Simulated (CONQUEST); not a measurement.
The system is SnS2 (Berndtite-2T).

```
Sn S
1.0
     3.63900    0.00000    0.00000
     0.00000    5.86800    0.00000
     0.00000    0.00000    6.30293
Sn S
2 4
Direct
  0.00000 0.00000 0.00000
  0.50000 0.00000 0.50000
  0.00000 0.75000 0.33333
  0.50000 0.75000 0.83333
  0.00000 0.25000 0.66667
  0.50000 0.25000 0.16667
```

* Program: CONQUEST 1.3
* Task: single point
* Functional: PBE
* Potentials or basis: PseudoDojo NC PBE, SZ, grid cutoff 120 Ha
* k mesh: 7 × 5 × 4
* Occupations: fermi-dirac, width 0.05 eV
* Spin: no spin polarisation

On this cell: pressure 18.5 GPa; largest force 2.159 eV/Å; band gap on the k mesh 1.22 eV.

The same run follows on a disturbed copy (atoms moved at random, drawn with an rms of 0.05 Å):

```
CELL_PARAMETERS angstrom
3.63900 0.00000 0.00000
0.00000 5.86800 0.00000
0.00000 0.00000 6.30293
ATOMIC_POSITIONS crystal
Sn 0.49345 0.00451 0.49508
Sn 0.99345 0.00451 0.99508
S 0.00239 0.74897 0.33016
S 0.50239 0.74897 0.83016
S 0.49968 0.24460 0.16807
S 0.99968 0.24460 0.66807
```

What does the disturbed cell give?

The energy moves by +31.0 meV/atom; pressure 19.5 GPa; largest force 2.906 eV/Å; band gap on the k mesh 1.23 eV.

Forces in eV/Å, atoms in the order of the input:
```
Sn   0.339 -1.023  0.375
Sn   0.339 -1.023  0.375
S   -0.193 -1.869 -0.036
S   -0.193 -1.869 -0.036
S   -0.138  2.882 -0.344
S   -0.138  2.882 -0.344
```

Stress tensor (GPa, compression positive):
```
20.73  0.24  0.01
 0.24 15.78 -0.91
 0.01 -0.91 21.96
```

Caveats: the atomic basis is small; spin-orbit coupling is left out, which moves the levels of the heavy elements; an odd mesh through Γ misses points on the zone boundary, where band edges often lie; the basis of atomic orbitals isn't converged, which shifts pressures, moduli and gaps; so large a pressure means that the cell lies far from this level's equilibrium, or that cutoff or potentials fall short (some runs); this functional lacks dispersion, which binds the layers, so the pressure and a relaxed spacing across them are unreliable (some runs); forces of over 1 eV/Å show positions far from the minimum, so gaps and moduli don't describe the material at rest (some runs).

Run times: of two timed runs behind this (PBE single point), the shorter needed 8.4 s of wall time and the longer 8.8 s, on one thread of AMD EPYC 9R45 (Zen 5). Launch command: `Conquest`. The hosts were shared, so the times are rough.
